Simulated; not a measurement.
# VAg3O4: the band gap up the ladder of functionals

One table from this session's results is given with a row withheld; the runs are named, their logs left out.

Program: an electronic-structure code. PAW datasets, plane waves. Calculated at 0 K for a non-magnetic cell.

**The system as given**

The cell was relaxed beforehand with r2SCAN.

The symmetry is I-42m (No. 121, tetragonal); a = 4.974 Å, c = 9.808 Å in the conventional setting, 15.17 Å³ an atom. Around V lie 4 O at 1.72 Å; around Ag lie 4 O at 2.33 Å; around Ag lie 4 O at 2.31 Å; around O lie 1 V at 1.72 Å and 3 Ag at 2.31–2.33 Å.

Coordinates:

```
CELL_PARAMETERS angstrom
-2.48712 2.48712 4.90375
2.48712 -2.48712 4.90375
2.48712 2.48712 -4.90375
ATOMIC_POSITIONS crystal
V 0.00000 0.00000 0.00000
Ag 0.50000 0.50000 0.00000
Ag 0.25000 0.75000 0.50000
Ag 0.75000 0.25000 0.50000
O 0.09919 0.69854 0.00000
O 0.30146 0.30146 0.40064
O 0.69854 0.09919 0.00000
O 0.90081 0.90081 0.59936
```

Set-up of the first run:

input.yaml reads:

```yaml
crystal:
  lattice:
    - [-2.4871186198, 2.4871186198, 4.9037522816]
    - [2.4871186198, -2.4871186198, 4.9037522816]
    - [2.4871186198, 2.4871186198, -4.9037522816]
  atoms:
    - { symbol: V, position: [0.0, 0.0, 0.0] }
    - { symbol: Ag, position: [0.5, 0.5, 0.0] }
    - { symbol: Ag, position: [0.25, 0.75, 0.5] }
    - { symbol: Ag, position: [0.75, 0.25, 0.5] }
    - { symbol: O, position: [0.0991855996, 0.6985441068, 0.0] }
    - { symbol: O, position: [0.3014558932, 0.3014558932, 0.4006414928] }
    - { symbol: O, position: [0.6985441068, 0.0991855996, 0.0] }
    - { symbol: O, position: [0.9008144004, 0.9008144004, 0.5993585072] }
kpoints:
  mp_grid: { grid: [8, 8, 8] }
  band_path:
    path:
      - [[0.0, 0.0, 0.0], [2.786381362335e-18, -2.786381362335e-18, 0.5], [0.25, 0.25, 0.25], [6.798209916396e-18, 0.5, -6.798209916396e-18], [0.0, 0.0, 0.0], [0.5, 0.5, -0.5], [0.3143096224578, 0.6856903775422, -0.3143096224578]]
      - [[-0.3143096224578, 0.3143096224578, 0.3143096224578], [0.0, 0.0, 0.0]]
      - [[2.786381362335e-18, -2.786381362335e-18, 0.5], [-0.1286192449156, 0.1286192449156, 0.5]]
      - [[0.5, 0.5, -0.1286192449156], [0.5, 0.5, -0.5]]
    npoints: 10
hamiltonian:
  xc: pbe
scf:
  occupations: { method: fermi_dirac, width: 0.02 }
  n_extra_bands: 6
output:
  forces: true
  stress: true
  eigenvalues: true
```

Launch:

```bash
dft run input.yaml --threads 2 --pin off --max-ram 29491MiB --backend cpu --events-out ev --progress --plain --runs-dir out
```

Steps of the session up to this table: PBE band path; Single point with r2SCAN; HSE06; PBE+SOC at the same geometry; PBE0 at the same geometry.

One of the session's tables, all rows but one given; the rest of the session is left out.

| level | gap (eV) |
| --- | --- |
| PBE | 0.53 |
| r2SCAN | 0.86 |
| HSE06 | 2.02 |
| PBE+SOC | ? |
| PBE0 | 2.75 |

**Question.** Estimate the row for PBE+SOC.

**Answer.** gap (eV): 0.50. In the column «gap (eV)» it is the lowest.

Meshes: PBE 8×8×8, r2SCAN 8×8×8, HSE06 4×4×4, PBE+SOC 8×8×8, PBE0 4×4×4

Against HSE06, PBE is short by 1.49 eV, at 26 % of it, and r2SCAN 43 %. PBE0 lies 0.73 eV above HSE06, which differs from it by screening the long-range exchange.

To keep in mind: Warnings in the runs' records: stress exchange threshold loose, stress scf threshold loose.

Time and hardware: 5 timed runs behind this (inputs of 8 atoms) took 9.7 to 70 s of wall time each (median 31 s), on 2 threads of AMD EPYC 7R13 (Zen 3), plus one NVIDIA H100 GPU for 3 of the runs. Among them: PBE band structure, 25 s on 2 threads; r2SCAN single point, 31 s on 2 threads; HSE06 single point, 57 s on one NVIDIA H100 GPU, with 2 threads; PBE0 single point, 70 s on one NVIDIA H100 GPU, with 2 threads. Each time covers all that its run computed. The hosts were shared, so the times are rough. The program was a development build.
